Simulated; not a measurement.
# MgSe under changes of volume

One of the cells (26.301 Å³/atom); the others are scaled copies at fixed shape and fractional positions:

```
CELL_PARAMETERS angstrom
4.22147 0.00000 0.00000
-2.11073 3.65590 0.00000
0.00000 0.00000 6.81672
ATOMIC_POSITIONS crystal
Se 0.33333 0.66667 0.37669
Se 0.66667 0.33333 0.87669
Mg 0.33333 0.66667 0.99831
Mg 0.66667 0.33333 0.49831
```

The cell comes from a database or a generator and needn't be the stable form of this composition.

* Program: an electronic-structure code
* Functional: PBE
* Potentials or basis: built-in PAW
* Cutoff: 420 eV (not typed: the program's choice for these potentials)
* k mesh: 7 × 7 × 4
* Occupations: fermi-dirac, width 0.05 eV
* Spin: no spin polarisation

```tsv
volume (Å³/atom)	energy over the lowest point (meV/atom)	pressure (GPa)	gap on the mesh (eV)	largest force (eV/Å)
24.723	29.40	4.6	2.94	0.018
25.249	16.46	3.3	2.85	0.016
25.775	7.49	2.2	2.75	0.013
26.301	2.12	1.1	2.67	0.011
26.827	0.00	0.2	2.58	0.009
27.353	0.83	-0.7	2.50	0.007
27.879	?	?	?	?
```

What does the run at 27.879 Å³/atom give?

Energy over the lowest point 4.31 meV/atom; pressure -1.4 GPa; gap on the mesh 2.42 eV; largest force 0.005 eV/Å.

Worked out: A Birch-Murnaghan fit of order 3 (a polynomial in V^(-2/3)) to the other rows has its minimum at 26.93 Å³/atom with B0 = V·E''(V) = 45 GPa and B' = 4.0 at fixed shape and positions, which overstates the stiffness. It gives 4.33 meV/atom at 27.879 Å³/atom, against the run's 4.31, and -dE/dV = -1.4 GPa, against -1.4. A straight line through the other rows of the gap, of slope -4.37 eV per unit of ln V (its deformation potential), extrapolates to 2.41 eV, against the run's 2.42.

Energies are extrapolated to zero smearing.

Caveats: odd divisions of the mesh miss points on the zone boundary, where band edges often lie, so the gap on the mesh can be too wide.

Spin-orbit coupling on Se is left out.

Time and hardware: 7 timed runs behind this (PBE single point; inputs of 4 atoms) took 2.5 to 4 s of wall time each (median 2.8 s), on 2 threads of Arm Neoverse V2. Launch command: `dft run input.yaml --threads 2 --pin off --max-ram 5120MiB --backend cpu --events-out ev --progress --plain --runs-dir out`. The hosts were shared, so the times are rough. The program was a development build.
